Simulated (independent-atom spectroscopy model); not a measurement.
## Photoelectron survey of RbSbO₂

Material: RbSbO₂, density 4.732 g/cm³ (from a DFT-relaxed cell). Simulated without chemical shifts from Dirac-Slater cross sections, dipole angular factors and TPP-2M paths; analyser transmission is flat. The TPP-2M gap parameter is set to 0, which shortens the paths if the solid is an insulator. At this photon energy non-dipole terms are ignored and TPP-2M is extrapolated. Listed are full shells bound by more than 14 eV, with kinetic energy above 150 eV and area above 1 % of the strongest (a doublet is listed only if both partners pass the cuts on binding and kinetic energy, and then whole if its stronger partner passes 1 %); Auger lines and the 2s levels of N, O and F are left out, and shallow levels are bands in real solids.

Conditions: photon energy 9251.7 eV, 45° between source and analyser.

Peaks as binding energy (eV) (assignment, relative intensity): 32.1 (Sb 4d5/2, 1.0), 33.3 (Sb 4d3/2, 0.73), 95.6 (Sb 4p, 7.6), 153.2 (Sb 4s, 4.0), 239.1 (Rb 3p3/2, 5.7), 248.7 (Rb 3p1/2, 3.2), 326.7 (Rb 3s, 6.8), 528.2 (Sb 3d5/2, 6.5), 532.0 (O 1s, 3.9), 537.5 (Sb 3d3/2, 4.7), 766.4 (Sb 3p3/2, 24.4), 812.7 (Sb 3p1/2, 14.2), 940.0 (Sb 3s, 17.5), 1804.0 (Rb 2p3/2, 32.8), 1864.0 (Rb 2p1/2, 18.4), 2065.0 (Rb 2s, 34.2), 4132.0 (Sb 2p3/2, 100.0), 4380.0 (Sb 2p1/2, 56.9), 4698.0 (Sb 2s, 51.9).

Question: How do the shares of the listed intensity compare with the atomic fractions?

Answer: Sb: 73.4 % of the intensity, 25.0 % of the atoms; Rb: 25.6 % of the intensity, 25.0 % of the atoms; O: 1.0 % of the intensity, 50.0 % of the atoms. Subshell cross sections and mean free paths differ from peak to peak.
